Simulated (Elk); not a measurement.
MnPd (P4/mmm): Fourier components of the computed spin density

```
Mn Pd
1.0
     2.87700    0.00000    0.00000
     0.00000    2.87700    0.00000
     0.00000    0.00000    3.58500
Mn Pd
1 1
Direct
  0.00000 0.00000 0.00000
  0.50000 0.50000 0.50000
```

The source of the geometry is a structure as deposited in COD; atoms and cell stay fixed.

Functional, mesh and filling: LDA, 9×9×7 k mesh, Fermi–Dirac smearing of 0.1 eV. Elk is version 11.2.3 with local patches, all-electron APW+lo. Site moments are integrated in spheres about the atoms. Seed fields start moments on Mn1↑, Pd2↑.

Site moments (μB): Mn1 3.76, Pd2 0.36. Cell moment 4.30 μB.

F_M is the Fourier component of the spin density over the cell (no orbital part, no thermal factor), F_c that of the electron density; indices refer to the reciprocal vectors of the cell shown.

```csv
h k l,equivalent reflections,sin θ/λ (1/Å),size of F_M (μB/cell),size of F_c (e/cell)
0 0 0,1,0.000,4.296,71.00
0 0 1,2,0.139,2.901,19.40
0 -1 0,4,0.174,2.567,18.60
0 1 1,8,0.223,2.513,53.70
1 1 0,4,0.246,2.236,51.65
0 0 2,2,0.279,1.925,48.80
-1 1 -1,8,0.283,1.559,16.01
1 0 2,8,0.329,1.250,15.14
-2 0 0,4,0.348,1.320,43.58
1 1 2,8,0.372,1.092,41.96
0 -2 1,8,0.375,0.995,14.41
2 1 0,8,0.389,?,14.21
-2 1 -1,16,0.413,0.858,39.32
0 0 3,2,0.418,0.791,13.82
-2 0 -2,8,0.446,0.687,37.41
0 -1 -3,8,0.453,0.675,36.99
2 1 -2,16,0.478,0.546,13.10
-1 1 3,8,0.485,?,13.04
-2 2 0,4,0.492,0.498,35.04
-2 -2 1,8,0.511,0.456,12.78
-3 0 0,4,0.521,0.406,12.65
0 3 -1,8,0.540,0.391,32.79
-2 0 3,8,0.544,0.351,12.46
3 1 0,8,0.550,0.359,32.40
0 0 -4,2,0.558,0.347,32.08
-2 2 2,8,0.565,0.252,?
```

Q: What belongs in the row "2 1 0", column "size of F_M (μB/cell)"?

A: 0.930.

Q: Fill in "size of F_M (μB/cell)" for the row "-1 1 3".

A: 0.526.

Q: What belongs in the row "-2 2 2", column "size of F_c (e/cell)"?

A: 31.81.

Elk makes no search for lower states. None of this fixes the real material's magnetic order: only patterns that fit the cell were computed, at zero temperature, with a functional that can overstate moments.

Time and hardware: the Elk run behind this (2 atoms in its input) took 74 s on 2 threads of Arm Neoverse N1. The command was `OMP_NUM_THREADS=2 elk`. The host was shared with other jobs.
